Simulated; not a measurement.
# Zn3CdSe4: energy change and pressure against amplitude

All results are calculated. A normal mode of the cell frozen into a crystal at growing amplitude, by plane-wave density functional theory with PAW datasets, free energies less that of the undisturbed cell, pressure positive in compression; scalar-relativistic.

The cell before atoms are moved (space group P-43m, No. 215):
```
cell vectors (Å)
   5.8487     0.0000     0.0000
   0.0000     5.8487     0.0000
   0.0000     0.0000     5.8487
atoms (fractions of the cell vectors)
Zn  0.00000  0.50000  0.50000
Zn  0.50000  0.50000  0.00000
Zn  0.50000  0.00000  0.50000
Cd  0.00000  0.00000  0.00000
Se  0.73890  0.73890  0.26110
Se  0.73890  0.26110  0.73890
Se  0.26110  0.73890  0.73890
Se  0.26110  0.26110  0.26110
```

Settings of every row: functional PBE; dispersion none; spin none; wave cutoff 420 eV; k mesh 6x6x6; occupations gaussian; smearing width 0.05 eV; k shift 0x0x0; start relaxed.

Atom:
```
element  mode x (displacement for amplitude 1)  mode y (displacement for amplitude 1)  mode z (displacement for amplitude 1)
     Zn                                -0.5967                                -0.0675                                -0.0675
     Zn                                -0.0675                                -0.0675                                -0.5967
     Zn                                -0.0675                                -0.5967                                -0.0675
     Cd                                 0.5774                                 0.5774                                 0.5774
     Se                                 -0.054                                 -0.054                                -0.4765
     Se                                 -0.054                                -0.4765                                 -0.054
     Se                                -0.4765                                 -0.054                                 -0.054
     Se                                 0.3684                                 0.3684                                 0.3684
```

Limits: the cell comes from a prototype or a list of computed structures and needn't be the stable phase.

```
row  amplitude (Å of the largest displacement)  energy change (meV a cell)  pressure (GPa)  force along mode (eV/Å)
  1                                      -0.12                        20.7          -0.068                   0.3467
  2                                      -0.09                           ?               ?                        ?
  3                                      -0.06                         5.2          -0.018                    0.172
  4                                      -0.03                         1.3          -0.006                    0.086
  5                                          0                           0          -0.002                        0
  6                                       0.03                         1.3          -0.005                   -0.087
  7                                       0.06                         5.2          -0.017                   -0.176
  8                                       0.09                        11.9          -0.035                  -0.2671
  9                                      0.105                        16.2          -0.047                   -0.314
 10                                       0.12                        21.3          -0.061                  -0.3619
```

Question: what energy change and pressure should row 2 give?

Worked fit of energy change. Take t = amplitude, in Å of the largest displacement. The shown rows have t = -0.12, -0.06, -0.03, 0, 0.03, 0.06, 0.09, 0.105, 0.12. Least squares give energy change = −0.03 + 1.72 × t + 1458.4 × t² meV a cell; a straight line predicts inner rows, each left out in turn, worse (root mean square 7 against 0.085 meV a cell). The rows lie off it by -0.1, 0.1, 0.1, 0.0, 0.0, -0.1, 0.0, 0.0, 0.1. The withheld row has t = -0.09, so the fit gives −0.03 + 1.72 × (-0.09) + 1458.4 × (-0.09)² = 11.6 meV a cell.

The calculation gave 11.6 meV a cell. The fit meets it to the printed digit.

Worked fit of pressure. Take t = amplitude, in Å of the largest displacement. The shown rows have t = -0.12, -0.06, -0.03, 0, 0.03, 0.06, 0.09, 0.105, 0.12. Least squares give pressure = −0.0018 + 0.0247 × t − 4.355 × t² GPa; a straight line predicts inner rows, each left out in turn, worse (root mean square 0.021 against 0.00072 GPa). The rows lie off it by -0.001, 0.001, 0.000, 0.000, 0.000, -0.001, 0.000, 0.000, 0.001. The withheld row has t = -0.09, so the fit gives −0.0018 + 0.0247 × (-0.09) − 4.355 × (-0.09)² = -0.039 GPa.

The calculation gave -0.038 GPa. The fit lies 0.001 GPa (2.6 % of the value, 1.5 % of the column's range) below it, one unit of the last digit.

The other values of row 2: force along mode 0.2586 eV/Å.
